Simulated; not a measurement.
## How YTiGe stores the work of compression

Method: DFT PBEsol, scalar-relativistic, plane waves, PAW. Run with 420 eV cutoff, 12×12×12 k-mesh, Gaussian smearing of 0.10 eV, no spin polarisation.

Reference structure (relaxed):

```
Y Ti Ge
1.0
    -1.99516    1.99516    7.65370
     1.99516   -1.99516    7.65370
     1.99516    1.99516   -7.65370
Y Ti Ge
2 2 2
Cartesian
  0.0000 0.0000 4.9899
  0.0000 0.0000 10.3175
  0.0000 1.9952 0.0000
  1.9952 0.0000 0.0000
  0.0000 0.0000 1.8705
  0.0000 0.0000 13.4369
```

Cell and atoms were relaxed at each target pressure within the start's symmetry (I4/mmm), at zero temperature; other phases can be more stable under pressure. H = E + PV with P the target; E is the free energy at the smearing used, whose derivative the pressure is, per atom and counted from zero pressure. The mesh named is that at zero pressure; some other pressures ran on another.

```tsv
P (GPa)	V (Å³/atom)	E − E0 (meV)	H − H0 (meV)
0	20.311	0.0	0.0
1	20.094	0.7	126.1
4	19.509	9.5	496.6
12	18.248	70.5	1437.2
25	16.801	234.2	2855.8
```

**Question.** Thermodynamics gives dH/dP = V along a relaxed path. Integrate V over P by the trapezoid rule and compare with the computed enthalpies.

**Answer.** With 1 eV/Å³ = 160.22 GPa, each step adds the mean volume times ΔP / 160.22:
```tsv
P (GPa)	∫V dP (meV)	H − H0 (meV)	difference (meV)
1	126.1	126.1	0.0
4	496.9	496.6	0.3
12	1439.5	1437.2	2.3
25	2861.5	2855.8	5.7
```

V(P) curves upward, so the trapezoid rule runs high; integrating a smooth curve through the same points (P as a polynomial of degree 4 in ln V) puts that excess at about 5.8 meV at 25 GPa, against the 5.7 meV found.

**Question.** At 25 GPa, how much of the enthalpy change is stored energy and how much is the PV term?

**Answer.** E rises by 234 meV/atom and PV is 25 × 16.801 / 160.22 = 2622 meV/atom, so PV makes 92 % of ΔH. So between rival structures at high pressure a small difference in volume can outweigh the difference in energy: 1 % of this volume is worth 26.2 meV/atom at this pressure.

**Question.** What bulk modulus do the lowest pressures give?

**Answer.** From the pressures that the runs reached, -0.99 GPa (20.541 Å³) and 0.98 GPa (20.094 Å³), B = −ΔP/Δln V = 1.97 / 0.0220 = 90 GPa, a mean over that range.

Timing: 6 of the runs behind this (inputs of 6 atoms) took 3.1 to 6.1 min of wall time each (median 3.4 min), on one thread of Arm Neoverse V2. For example: PBEsol cell relaxation, 3.8 min. Launch command: `dft run input.yaml --threads 1 --pin off --max-ram 2560MiB --backend cpu --events-out ev --progress --plain --runs-dir out`. The hosts were shared, and the program was a development build.
